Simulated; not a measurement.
EuGe3Ir: single point with PBE

Crystal: EuGe3Ir.

```
CELL_PARAMETERS angstrom
-2.23615 2.23615 5.06737
2.23615 -2.23615 5.06737
2.23615 2.23615 -5.06737
ATOMIC_POSITIONS crystal
Ir 0.34772 0.34772 0.00000
Eu 0.00035 0.00035 0.00000
Ge 0.58438 0.58438 0.00000
Ge 0.74508 0.24508 0.50000
Ge 0.24508 0.74508 0.50000
```

The cell is a database's computed one.

```yaml
Program: an electronic-structure code
Task: single point
Functional: PBE
Potentials_or_basis: built-in PAW
Cutoff: "420 eV (not typed: the program's choice for these potentials)"
k_mesh: 8 × 8 × 8
Occupations: gaussian, width 0.012 eV
Spin: collinear spin, ferromagnetic start
Starting_moments: "[0.6, 7.0, 0.0, 0.0, 0.0] μB"
```

```
Pressure               : -0.3 GPa
Largest force          : 0.144 eV/Å
Band gap on the k mesh : none (metal or under the smearing width)
Net moment             : 6.78 μB per cell
Absolute moment        : 6.94 μB per cell
Site moments           : Ir -0.03; Eu +6.70; Ge -0.01 μB
```

Forces in eV/Å, atoms in the order of the input:
```
Ir   0.000  0.000  0.079
Eu   0.000  0.000  0.108
Ge   0.000  0.000  0.100
Ge   0.000  0.000 -0.144
Ge   0.000  0.000 -0.144
```

Stress tensor (GPa, compression positive):
```
-0.37  0.00  0.00
 0.00 -0.37  0.00
 0.00  0.00 -0.28
```

Levels at points of the mesh, in eV from the Fermi level:
Spin up:
| k point | band 37 | band 38 | band 39 | band 40 | band 41 | band 42 | band 43 | band 44 | band 45 | band 46 |
| --- | --- | --- | --- | --- | --- | --- | --- | --- | --- | --- |
| (0.00, 0.00, 0.00) | -0.28 | -0.28 | -0.24 | -0.21 | -0.19 | 0.74 | 0.74 | 1.32 | 1.76 | 3.41 |
| (0.00, 0.00, -0.50) | -0.28 | -0.24 | -0.24 | -0.24 | -0.24 | -0.20 | 2.40 | 3.46 | 3.78 | 3.92 |
| (0.00, -0.50, 0.00) | -0.29 | -0.27 | -0.23 | -0.21 | -0.16 | 0.42 | 0.95 | 1.79 | 2.30 | 2.48 |
| (-0.50, -0.50, -0.50) | -0.22 | -0.22 | -0.15 | -0.15 | -0.15 | 1.50 | 1.50 | 1.74 | 2.19 | 3.03 |
Spin down:
| k point | band 31 | band 32 | band 33 | band 34 | band 35 | band 36 | band 37 | band 38 | band 39 | band 40 |
| --- | --- | --- | --- | --- | --- | --- | --- | --- | --- | --- |
| (0.00, 0.00, 0.00) | -2.48 | -2.34 | -1.02 | -1.02 | 0.45 | 0.45 | 1.57 | 2.03 | 4.02 | 4.02 |
| (0.00, 0.00, -0.50) | -2.83 | -2.63 | -2.07 | -1.49 | -1.30 | 2.51 | 3.40 | 3.68 | 4.15 | 4.28 |
| (0.00, -0.50, 0.00) | -2.86 | -2.37 | -1.46 | -0.71 | 0.07 | 0.79 | 1.91 | 2.46 | 2.89 | 3.94 |
| (-0.50, -0.50, -0.50) | -2.19 | -2.19 | -1.69 | -0.14 | 1.88 | 1.88 | 2.25 | 2.51 | 3.02 | 3.52 |

It took 57 s on 2 threads of Arm Neoverse V2 (shared host), peak memory 0.7 GiB.

Caveat: without U or exact exchange the f levels are misplaced, which can close gaps and shift moments and volumes. The state reached can hang on the start; a lower one may exist.
